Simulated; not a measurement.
## CaF2 (Fluorite): the effect of functional

Crystal: CaF2 (Fluorite).

```
Ca F
1.0
     0.00000    2.71267    2.71267
     2.71267    0.00000    2.71267
     2.71267    2.71267    0.00000
Ca F
1 2
Direct
  0.00000 0.00000 0.00000
  0.75000 0.75000 0.75000
  0.25000 0.25000 0.25000
```

The cell isn't the ideal one: volume scaled by 0.98.

Alike in all runs:

- Program: an electronic-structure code
- Task: single point
- Potentials or basis: all-electron LAPW, scalar-relativistic
- Basis error allowed: 0.002 eV/atom
- k mesh: 8 × 8 × 8
- Occupations: fermi-dirac, width 0.05 eV
- Spin: no spin polarisation

```tsv
functional	cutoff	gap on the mesh (eV)	pressure (GPa)
LDA	242 eV (chosen from the basis error)	7.03	-4.9
PBEsol	243 eV (chosen from the basis error)	7.22	-0.2
r2SCAN	243 eV (chosen from the basis error)	?	?
```

Q: What does the run with functional r2SCAN give?

A: gap on the mesh 8.08 eV; pressure 0.7 GPa.

A k mesh can miss the band edges.

Wall times with 3 atoms in the input: LDA single point, 2.8 s; PBEsol single point, 2.9 s; r2SCAN single point, 3.6 s. They ran on 2 threads of Arm Neoverse V2. Each time covers all that its run computed. The hosts were shared, so the times are rough. The program was a development build.
